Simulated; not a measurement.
Li2SnH6O6: Sn-119 Mössbauer parameters

Cell: a Materials Project structure (computed, not necessarily an observed phase), taken as it stands.

Space group P2_1/c (No. 14); a = 5.2310, b = 5.6332, c = 10.0886 Å, β = 114.10°.

```
site  Wyckoff  site symmetry       x       y       z
  Li       4e              1  0.0636  0.7305  0.6581
  Sn       2b             -1  0.5000  0.0000  0.0000
  H7       4e              1  0.0033  0.8225  0.8794
 H11       4e              1  0.3331  0.4207  0.0626
 H15       4e              1  0.5584  0.7530  0.2309
 O19       4e              1  0.1140  0.9064  0.8342
 O23       4e              1  0.2561  0.2584  0.0488
 O27       4e              1  0.4139  0.7544  0.1308
```

One atom of each set is listed.

Level of theory: DFT, PBE, plane waves and PAW, scalar-relativistic, 420 eV cutoff, Γ-centred 4×4×3 k-points, Fermi–Dirac smearing 0.02 eV.

Isomer shifts (against SnO₂) follow from the electron density at the nucleus, δ = α(ρ − ρ₀), with α = 0.099 mm s⁻¹ a₀³ and ρ₀ = 183191.44 a₀⁻³ from a line fitted to 8 measured compounds at this level of theory (rms miss 0.12 mm/s). ΔE_Q = ½eQV_zz(1 + η²/3)^½ with Q = -0.132 b for the 23.9 keV state.

Question: Give the isomer shift and quadrupole splitting of each Sn site.

Answer: 

```tsv
site	atoms	first shell	ρ − ρ₀ (a₀⁻³)	δ (mm/s)	ΔE_Q (mm/s)	η
Sn	2	6 O at 2.08–2.12 Å	1.0	0.10	-0.33	0.30
```

The shift of Sn is typical of Sn(IV) in an ionic setting.

Without spin–orbit coupling (the program notes it for Sn) the gradients can shift by some per cent, and by up to a factor of two, as the program warns.

Cost: the run behind this (30 atoms in its input) took 60 s of wall time on one thread of Arm Neoverse V1. Command: `dft run input.yaml --threads 1 --pin off --max-ram 2560MiB --backend cpu --events-out ev --progress --plain --runs-dir out`. The host was shared, and the program was a development build.
